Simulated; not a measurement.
# Ni3Sn: all-electron results

```
Ni Sn
1.0
     0.00000    2.99000    2.99000
     2.99000    0.00000    2.99000
     2.99000    2.99000    0.00000
Ni Sn
3 1
Direct
  0.50000 0.50000 0.50000
  0.25000 0.25000 0.25000
  0.75000 0.75000 0.75000
  0.00000 0.00000 0.00000
```

Atom numbers follow the list: Ni1, Ni2, Ni3, Sn4.

The cell comes from COD entry 1522848, which wasn't checked; take it as a given geometry.

Spin–orbit coupling is left out, though it moves levels of the heavy atoms by tenths of an eV or more.

All numbers are computed: DFT, PBE, all-electron LAPW, scalar-relativistic; DFT, PBE, PAW with the program's default frozen-core files, scalar-relativistic.

For LAPW: a Γ-centred 12×12×12 k mesh, Fermi–Dirac smearing of 0.05 eV, basis error target 1 meV/atom, spin-polarised from start moments Ni1 1.5, Ni2 1.5, Ni3 1.5 μB (the moments died away, and the run ended non-magnetic). PAW takes a cutoff of 420 eV at this cell. The runs share mesh, smearing and spin set-up. Values come from LAPW unless marked.

| Item | Value |
| --- | --- |
| Pressure at this cell | -32.8 kbar |
| Band gap | none: bands cross the Fermi level, a metal |
| Density of states at the Fermi level (0.2 eV bin) | 2.98 states/eV per cell |
| Löwdin charges (with 0.56 e of the cell spilling out of the atomic basis, so their sizes and signs hang on that basis) | Ni1 0.35, Ni2 0.42, Sn4 -0.63 e |
| Bader charges (from the PAW run) | Ni1 -0.07, Ni2 -0.20, Sn4 +0.46 e |
| Volume per atom | 13.37 Å³ |

Of two timed runs behind this (inputs of 4 atoms), the shorter needed 2.1 min of wall time and the longer 6.5 min, on one thread (processor not recorded). The program was a development build.
